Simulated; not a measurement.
**Ti under compression and expansion**

```cif
data_structure
_symmetry_space_group_name_H-M 'Im-3m'
_symmetry_Int_Tables_number 229
_cell_length_a 3.2516
_cell_length_b 3.2516
_cell_length_c 3.2516
_cell_angle_alpha 90.000
_cell_angle_beta 90.000
_cell_angle_gamma 90.000
_cell_volume 34.38
loop_
_atom_site_label
_atom_site_type_symbol
_atom_site_symmetry_multiplicity
_atom_site_Wyckoff_symbol
_atom_site_fract_x
_atom_site_fract_y
_atom_site_fract_z
_atom_site_occupancy
Ti1 Ti 2 a 0.00000 0.00000 0.00000 1
```

The runs use the primitive cell with vectors (-1.626, 1.626, 1.626), (1.626, -1.626, 1.626), (1.626, 1.626, -1.626) Å, to which the k mesh refers.

The structure is cubic, space group Im-3m (No. 229). The conventional cell has a = 3.252 Å, b = 3.252 Å, c = 3.252 Å, α = 90.00°, β = 90.00°, γ = 90.00°. Ti (site symmetry m-3m) has 8 Ti at 2.82 Å as nearest neighbours.

Structure from Materials Project entry mp-73 (possibly hypothetical), not relaxed further.

Levels of theory: DFT, r2SCAN, all-electron LAPW, scalar-relativistic; DFT, r2SCAN, PAW with the program's default frozen-core files, scalar-relativistic.

For LAPW: a Γ-centred 18×18×18 k mesh, Fermi–Dirac smearing of 0.05 eV, basis error target 1 meV/atom, no spin polarisation. PAW takes a cutoff of 500 eV at this cell (files made with PBE, cores remade for this functional). The runs share mesh, smearing and spin set-up. Plane-wave (PAW) pressures include the program's estimate of the Pulay term.

The cell above is scaled evenly, with fractional coordinates and shape held.

(1) Estimate the equilibrium volume and bulk modulus that all-electron LAPW gives for this fixed shape.

## Answers

(1) V0 = 17.20 Å³/atom, B0 = 111 GPa, B0′ = 3.4, from a third-order Birch–Murnaghan fit to these pressures:
| V/V(cell) | V (Å³/atom) | P, LAPW (GPa) | P, PAW (GPa) | free energy over the lowest listed, PAW (meV/atom) |
| --- | --- | --- | --- | --- |
| 0.9405 | 16.167 | 7.68 | 7.64 | 23.5 |
| 0.9800 | 16.846 | 2.43 | 2.39 | 2.6 |
| 1.0000 | 17.190 | 0.10 | 0.06 | 0.0 |
| 1.0200 | 17.534 | -2.04 | -2.07 | 2.2 |
| 1.0600 | 18.221 | -5.78 | -5.81 | 19.3 |

Run times: 10 timed runs behind this needed 5 to 10 s of wall time each (median 7.8 s), on one thread of Arm Neoverse V2. Launch command: `dft run input.yaml --threads 1 --pin off --max-ram 2048MiB --backend cpu --events-out ev --progress --plain --runs-dir out`. The hosts were shared, so the times are rough. The program was a development build.
